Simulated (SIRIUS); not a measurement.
Ga2AsP under changes of volume

One of the cells (21.890 Å³/atom); the others are scaled copies at fixed shape and fractional positions:

```
CELL_PARAMETERS angstrom
1.97812 1.14207 6.45976
-1.97812 1.14207 6.45976
0.00000 -2.28414 6.45976
ATOMIC_POSITIONS crystal
As 0.87507 0.87507 0.87507
Ga 0.49751 0.49751 0.49751
Ga 0.00244 0.00244 0.00244
P 0.37498 0.37498 0.37498
```

The cell comes from a database or a generator and needn't be the stable form of this composition.

| Property | Result |
| --- | --- |
| Program | SIRIUS 7.12.0 |
| Functional | PBEsol |
| Potentials or basis | all-electron FP-LAPW |
| Cutoff | 201 eV |
| Basis | apw+lo standard |
| k mesh | 8 × 8 × 8 |
| Occupations | fermi-dirac, width 0.05 eV |
| Spin | no spin polarisation |

```tsv
volume (Å³/atom)	energy over the lowest point (meV/atom)	gap on the mesh (eV)
20.174	?	?
20.603	5.32	1.18
21.032	0.00	1.06
21.890	2.33	0.79
22.320	9.09	0.65
22.749	19.03	0.51
```

Question: What does the run at 20.174 Å³/atom give?

Answer: Energy over the lowest point 15.71 meV/atom; gap on the mesh 1.20 eV.

Worked out: A Birch-Murnaghan fit of order 3 (a polynomial in V^(-2/3)) to the other rows has its minimum at 21.33 Å³/atom with B0 = V·E''(V) = 77 GPa and B' = 4.6 at fixed shape and positions, which overstates the stiffness. It gives 15.66 meV/atom at 20.174 Å³/atom, against the run's 15.71. A straight line through the other rows of the gap, of slope -6.78 eV per unit of ln V, extrapolates to 1.33 eV, against the run's 1.20.

Energies are extrapolated to zero smearing.

A mesh can miss the band edges. Spin-orbit coupling on As, Ga is left out.

Timing: 6 timed runs behind this (PBEsol equation of state; inputs of 4 atoms) took 5.3 to 6.3 min of wall time each (median 5.9 min), on 2 threads of Arm Neoverse V1. The hosts were shared with other jobs.
